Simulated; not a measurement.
## Charge transition levels of the Mg on the Ga site in GaP, term by term

Computed with an electronic-structure code, DFT LDA, scalar-relativistic, plane waves, PAW. (420 eV cutoff, 2×2×2 k-mesh, shifted by half a step, Gaussian smearing of 0.01 eV, collinear spin in charge 0 alone)

Host crystal, relaxed:

```cif
data_structure
_symmetry_space_group_name_H-M 'P 1'
_symmetry_Int_Tables_number 1
_cell_length_a 3.8122
_cell_length_b 3.8122
_cell_length_c 3.8122
_cell_angle_alpha 60.000
_cell_angle_beta 60.000
_cell_angle_gamma 60.000
_cell_volume 39.18
loop_
_atom_site_label
_atom_site_type_symbol
_atom_site_fract_x
_atom_site_fract_y
_atom_site_fract_z
_atom_site_occupancy
Ga1 Ga 0.00000 0.00000 0.00000 1
P1 P 0.75000 0.75000 0.75000 1
```

The Mg on the Ga site was set at (0.000, 0.000, 0.000) of the host cell, in a supercell of 32 sites (627 Å³), relaxed at fixed cell in each charge q, from a start with the atoms near it displaced at random. The host's Kohn–Sham gap is 1.38 eV and its static dielectric constant 12.5 (mean). For each charge: the supercell's free energy over the neutral one with q electrons exchanged at the valence band top, F(q) − F(0) + qE_v; the image-charge term; and the term that aligns the potential far from the defect with the host's.

```
 q F(q) − F(0) + qE_v (eV) image charge (eV) alignment (eV)
 0                    0.000              0.000           0.000
-1                   -0.531              0.195           0.080
```

**Question.** Add the terms and find the levels between neighbouring charges, ε(q/q′) = [A(q′) − A(q)]/(q − q′), with and without the two corrections.

**Answer.** A(q): 0.000 eV for 0, -0.256 eV for -1.
```tsv
level	corrected (eV over E_v)	uncorrected (eV)
(0/-1)	-0.26	-0.53
```

As a check, a point charge in a simple cubic cell of this volume has q²αe²/(2εL) = 0.191 q² eV (e² = 14.40 eV Å, α = 2.837, L = 8.56 Å); the shape of the real cell can change it somewhat. The term grows as q², so it pushes donor levels down and acceptor levels up. The program doubts the alignment for q = -1, so levels beside it are uncertain by about that term.

**Question.** Which of these charges is lowest with the Fermi level at the valence band top, at mid-gap and at the conduction band bottom?

**Answer.** The line A(q) + qE_F that lies lowest gives the charge: -1 at E_F = 0.00 eV, -1 at E_F = 0.69 eV, -1 at E_F = 1.38 eV. (0/-1) falls outside this Kohn–Sham gap, so the change of charge isn't reached within it; the real gap is usually wider and may hold a localised level, while a level that comes from a carrier in the host's bands only marks the band edge and moves with it. In charge 0 the cell has partly filled levels, from a carrier spread over the host's bands, a defect level that the small cell broadens into a band, or a degenerate defect level, so the levels beside it are doubtful. In charge 0 the extra carrier may sit in the host's bands, sampled away from their edge; a term of -0.26 eV would put the level beside it at that edge (it also undoes corrections that don't apply to a spread carrier) and isn't included above. Charges beyond those computed could lie lower near the band edges.

Cost: 3 runs of about 47 core-minutes in all, on Arm Neoverse N1 (shared hosts).